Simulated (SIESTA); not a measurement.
# MnRh (Pm-3m) in SIESTA: a series of runs, part 2 of 2

SIESTA 5.4.2. Earlier steps stand in the parts before.

## (3) Single point, LDA, collinear spin, ferromagnetic start, 13.26 Å³/atom

File MnRh.fdf:

```
SystemName                      MnRh
SystemLabel                     MnRh
NumberOfSpecies                 2
NumberOfAtoms                   2
%block ChemicalSpeciesLabel
  1  45 Rh
  2  25 Mn
%endblock ChemicalSpeciesLabel

LatticeConstant                 1.0 Ang
%block LatticeVectors
     2.9818601149     0.0000000000     0.0000000000
     0.0000000000     2.9818601149     0.0000000000
     0.0000000000     0.0000000000     2.9818601149
%endblock LatticeVectors
AtomicCoordinatesFormat         Fractional
%block AtomicCoordinatesAndAtomicSpecies
     0.5000000000     0.5000000000     0.5000000000  1  Rh
     0.0000000000     0.0000000000     0.0000000000  2  Mn
%endblock AtomicCoordinatesAndAtomicSpecies

%block kgrid.MonkhorstPack
    7   0   0  0.0
    0   7   0  0.0
    0   0   7  0.0
%endblock kgrid.MonkhorstPack
XC.Functional                   LDA
XC.Authors                      PW92
PAO.BasisSize                   DZP
PAO.EnergyShift                 0.003 Ry
Mesh.Cutoff                     800 Ry
Spin                            polarized
%block DM.InitSpin
    1   0.600
    2   4.000
%endblock DM.InitSpin
OccupationFunction              FD
ElectronicTemperature           0.05 eV
MaxSCFIterations                200
SCF.MustConverge                false
SCF.Mixer.Method                Pulay
SCF.Mixer.Weight                0.1
SCF.Mixer.History               10
SCF.DM.Tolerance                5.0e-05
SCF.H.Tolerance                 1.0e-03 eV
WriteForces                     true
Charge.Mulliken                 end
%block PAO.Basis
  Rh 5
  n=4 0 2
    2.902 0.000
  n=5 0 2
    8.262 0.000
  n=4 1 2
    3.320 0.000
  n=5 1 1
    8.262
  n=4 2 2
    5.624 0.000
  Mn 5
  n=3 0 2
    2.743 0.000
  n=4 0 2
    7.580 0.000
  n=3 1 2
    3.076 0.000
  n=4 1 1
    7.580
  n=3 2 2
    5.088 0.000
%endblock PAO.Basis
```

Potentials or basis: PseudoDojo 0.4 standard (LDA files), DZP (energy shift 0.003 Ry; two zetas on semicore shells).

The run is started by

```bash
$ siesta < MnRh.fdf > MnRh.out 2>&1
```

The run converged. Its results:

| Quantity | Value |
| --- | --- |
| Free energy | -6152.5319 eV |
| Pressure | -4.3 GPa |
| Band gap on the k mesh | none (metal or under the smearing width) |
| Net moment | 4.03 μB per cell |
| Site moments | Rh +0.52; Mn +3.51 μB |

Caveat: short orbitals over semicore shells can move pressures by several GPa; the basis of atomic orbitals isn't converged, which shifts pressures, moduli and gaps.

## (4) Single point, LDA, collinear spin, ferromagnetic start, 13.54 Å³/atom

MnRh.fdf, as its differences from that of step 3:

```diff
@@ -11,5 +11,5 @@
 %block LatticeVectors
-     2.9818601149     0.0000000000     0.0000000000
-     0.0000000000     2.9818601149     0.0000000000
-     0.0000000000     0.0000000000     2.9818601149
+     3.0028598217     0.0000000000     0.0000000000
+     0.0000000000     3.0028598217     0.0000000000
+     0.0000000000     0.0000000000     3.0028598217
 %endblock LatticeVectors
```

The run is started by

```bash
$ siesta < MnRh.fdf > MnRh.out 2>&1
```

Results (log left out):

```yaml
Free_energy: -6152.5090 eV
Pressure: -8.7 GPa
Band_gap_on_the_k_mesh: none (metal or under the smearing width)
Net_moment: 4.04 μB per cell
Site_moments: Rh +0.49; Mn +3.55 μB
```

Caveat: short orbitals over semicore shells can move pressures by several GPa; the basis of atomic orbitals isn't converged, which shifts pressures, moduli and gaps.

## (5) Single point, LDA, collinear spin, ferromagnetic start, 13.82 Å³/atom

MnRh.fdf, as its differences from that of step 4:

```diff
@@ -11,5 +11,5 @@
 %block LatticeVectors
-     3.0028598217     0.0000000000     0.0000000000
-     0.0000000000     3.0028598217     0.0000000000
-     0.0000000000     0.0000000000     3.0028598217
+     3.0235698542     0.0000000000     0.0000000000
+     0.0000000000     3.0235698542     0.0000000000
+     0.0000000000     0.0000000000     3.0235698542
 %endblock LatticeVectors
```

The run is started by

```bash
$ siesta < MnRh.fdf > MnRh.out 2>&1
```

It converged, with:

- Free energy: -6152.4717 eV
- Pressure: -12.4 GPa
- Band gap on the k mesh: none (metal or under the smearing width)
- Net moment: 4.05 μB per cell
- Site moments: Rh +0.46; Mn +3.58 μB

Caveat: short orbitals over semicore shells can move pressures by several GPa; the basis of atomic orbitals isn't converged, which shifts pressures, moduli and gaps.

## (6) Single point, LDA, collinear spin, ferromagnetic start, 14.10 Å³/atom

MnRh.fdf, as its differences from that of step 5:

```diff
@@ -11,5 +11,5 @@
 %block LatticeVectors
-     3.0235698542     0.0000000000     0.0000000000
-     0.0000000000     3.0235698542     0.0000000000
-     0.0000000000     0.0000000000     3.0235698542
+     3.0440000000     0.0000000000     0.0000000000
+     0.0000000000     3.0440000000     0.0000000000
+     0.0000000000     0.0000000000     3.0440000000
 %endblock LatticeVectors
```

Potentials or basis: PseudoDojo 0.4 standard (LDA files), DZP (energy shift 0.003 Ry; two zetas on semicore shells).

The run is started by

```bash
$ siesta MnRh.fdf > MnRh.out 2>&1
```

It converged, with:

```
Free energy            : -6152.4221 eV
Pressure               : -15.6 GPa
Band gap on the k mesh : none (metal or under the smearing width)
Net moment             : 4.06 μB per cell
Site moments           : Rh +0.44; Mn +3.62 μB
```

Caveat: short orbitals over semicore shells can move pressures by several GPa; the basis of atomic orbitals isn't converged, which shifts pressures, moduli and gaps.

## (7) Single point, LDA, collinear spin, ferromagnetic start, 14.38 Å³/atom

MnRh.fdf, as its differences from that of step 6:

```diff
@@ -11,5 +11,5 @@
 %block LatticeVectors
-     3.0440000000     0.0000000000     0.0000000000
-     0.0000000000     3.0440000000     0.0000000000
-     0.0000000000     0.0000000000     3.0440000000
+     3.0641595279     0.0000000000     0.0000000000
+     0.0000000000     3.0641595279     0.0000000000
+     0.0000000000     0.0000000000     3.0641595279
 %endblock LatticeVectors
```

The run is started by

```bash
$ siesta < MnRh.fdf > MnRh.out 2>&1
```

Results (log left out):

| Item | Value |
| --- | --- |
| Free energy | -6152.3620 eV |
| Pressure | -18.5 GPa |
| Band gap on the k mesh | none (metal or under the smearing width) |
| Net moment | 4.07 μB per cell |
| Site moments | Rh +0.41; Mn +3.66 μB |

Caveat: short orbitals over semicore shells can move pressures by several GPa; the basis of atomic orbitals isn't converged, which shifts pressures, moduli and gaps.

## (8) Single point, LDA, collinear spin, ferromagnetic start, 14.67 Å³/atom

MnRh.fdf, as its differences from that of step 7:

```diff
@@ -11,5 +11,5 @@
 %block LatticeVectors
-     3.0641595279     0.0000000000     0.0000000000
-     0.0000000000     3.0641595279     0.0000000000
-     0.0000000000     0.0000000000     3.0641595279
+     3.0840572252     0.0000000000     0.0000000000
+     0.0000000000     3.0840572252     0.0000000000
+     0.0000000000     0.0000000000     3.0840572252
 %endblock LatticeVectors
```

The run is started by

```bash
$ siesta MnRh.fdf > MnRh.out 2>&1
```

Results (log left out):

```yaml
Free_energy: -6152.2922 eV
Pressure: -21.1 GPa
Band_gap_on_the_k_mesh: none (metal or under the smearing width)
Net_moment: 4.08 μB per cell
Site_moments: Rh +0.39; Mn +3.69 μB
```

Caveat: short orbitals over semicore shells can move pressures by several GPa; the basis of atomic orbitals isn't converged, which shifts pressures, moduli and gaps.

## (9) Single point, LDA, collinear spin, ferromagnetic start, 14.95 Å³/atom

MnRh.fdf, as its differences from that of step 8:

```diff
@@ -11,5 +11,5 @@
 %block LatticeVectors
-     3.0840572252     0.0000000000     0.0000000000
-     0.0000000000     3.0840572252     0.0000000000
-     0.0000000000     0.0000000000     3.0840572252
+     3.1037014315     0.0000000000     0.0000000000
+     0.0000000000     3.1037014315     0.0000000000
+     0.0000000000     0.0000000000     3.1037014315
 %endblock LatticeVectors
```

Potentials or basis: PseudoDojo 0.4 standard (LDA files), DZP (energy shift 0.003 Ry; two zetas on semicore shells).

The run is started by

```bash
$ siesta MnRh.fdf > MnRh.out 2>&1
```

It converged, with:

```yaml
Free_energy: -6152.2141 eV
Pressure: -23.2 GPa
Band_gap_on_the_k_mesh: none (metal or under the smearing width)
Net_moment: 4.09 μB per cell
Site_moments: Rh +0.36; Mn +3.73 μB
```

Caveat: short orbitals over semicore shells can move pressures by several GPa; the basis of atomic orbitals isn't converged, which shifts pressures, moduli and gaps.

## (10) Equation of state, LDA, collinear spin, ferromagnetic start

Potentials or basis: PseudoDojo 0.4 standard (LDA files), DZP (energy shift 0.003 Ry; two zetas on semicore shells).

This step only gathers the single runs of the series.

What came out:

* Equilibrium volume: 13.00 Å³/atom (rough: see the caveat)
* Bulk modulus: 236 GPa (rough)

Energy against volume, from the lowest point:
```csv
volume (Å³/atom),energy (meV/atom)
13.257,0.00
13.539,11.46
13.821,30.12
14.103,54.91
14.385,84.95
14.667,119.87
14.949,158.92
```

Caveat: the minimum lies near or beyond the end of the volumes run; short orbitals over semicore shells can move pressures by several GPa; the basis of atomic orbitals isn't converged, which shifts pressures, moduli and gaps.
